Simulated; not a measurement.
HfGe₂ + HfS₂ → 2 HfGeS

All three solids are relaxed on PAW files, and every method takes those cells: HfGeS in P4/nmm, a = 3.62 Å, b = 3.62 Å, c = 7.95 Å, α = 90.00°, β = 90.00°, γ = 90.00°, 7×7×3 k mesh, smearing 0.02 eV; HfGe₂ in Cmcm, a = 3.79 Å, b = 15.03 Å, c = 3.75 Å, α = 90.00°, β = 90.00°, γ = 90.00°, 9×9×9 k mesh, smearing 0.05 eV; HfS₂ in P-3m1, a = 3.65 Å, b = 3.65 Å, c = 6.13 Å, α = 90.00°, β = 90.00°, γ = 120.00°, 9×9×5 k mesh, smearing 0.02 eV.

The product's cell, then the reactants':

```
Hf Ge S
1.0
     3.62067    0.00000    0.00000
     0.00000    3.62067    0.00000
     0.00000    0.00000    7.94997
Hf Ge S
2 2 2
Direct
  0.00000 0.50000 0.27355
  0.50000 0.00000 0.72645
  0.00000 0.00000 0.00000
  0.50000 0.50000 0.00000
  0.00000 0.50000 0.61956
  0.50000 0.00000 0.38044
```

```yaml
crystal:
  lattice:
    - [1.89250, -7.51534, 0.00000]
    - [1.89250, 7.51534, 0.00000]
    - [0.00000, 0.00000, 3.75284]
  atoms:
    - { symbol: Hf, position: [0.89351, 0.10649, 0.25000] }
    - { symbol: Hf, position: [0.10649, 0.89351, 0.75000] }
    - { symbol: Ge, position: [0.25037, 0.74963, 0.25000] }
    - { symbol: Ge, position: [0.74963, 0.25037, 0.75000] }
    - { symbol: Ge, position: [0.55914, 0.44086, 0.25000] }
    - { symbol: Ge, position: [0.44086, 0.55914, 0.75000] }
```

```xyz
3
Lattice="3.6478 0.0000 0.0000 -1.8239 3.1591 0.0000 0.0000 0.0000 6.1328" Properties=species:S:1:pos:R:3 pbc="T T T"
Hf    0.0000    0.0000    0.0000
S     1.8239    1.0530    4.7006
S     0.0000    2.1061    1.4322
```

All numbers are r²SCAN results (scalar-relativistic) from the program, with no spin polarisation. Methods: LAPW: all electrons, basis error target 0.5 meV/atom; PAW: frozen-core files, cutoff 500 eV.

Energies are at zero smearing and zero temperature. The structures come from databases; a reactant may be hypothetical or may itself decompose, and needn't be the lowest polymorph.

Spin–orbit coupling is left out, which matters for the heavy atoms. The PAW files were made under PBE.

Question: What is the reaction energy per atom of the product, by each method?

Answer: LAPW -42.2 meV/atom; PAW -41.6 meV/atom. The product is favoured against these reactants.

Question: How does the volume change, and what would pressure do?

Answer: It changes by -16.0 %, so pressure favours the product.

Cost: 6 timed runs behind this (inputs of 3 to 6 atoms) took 23 s to 7.6 min of wall time each (median 52 s), on 2 threads of Arm Neoverse V1. Launch command: `dft run input.yaml --threads 2 --pin off --max-ram 5120MiB --backend cpu --events-out ev --progress --plain --runs-dir out`. The hosts were shared, so the times are rough. The program was a development build.
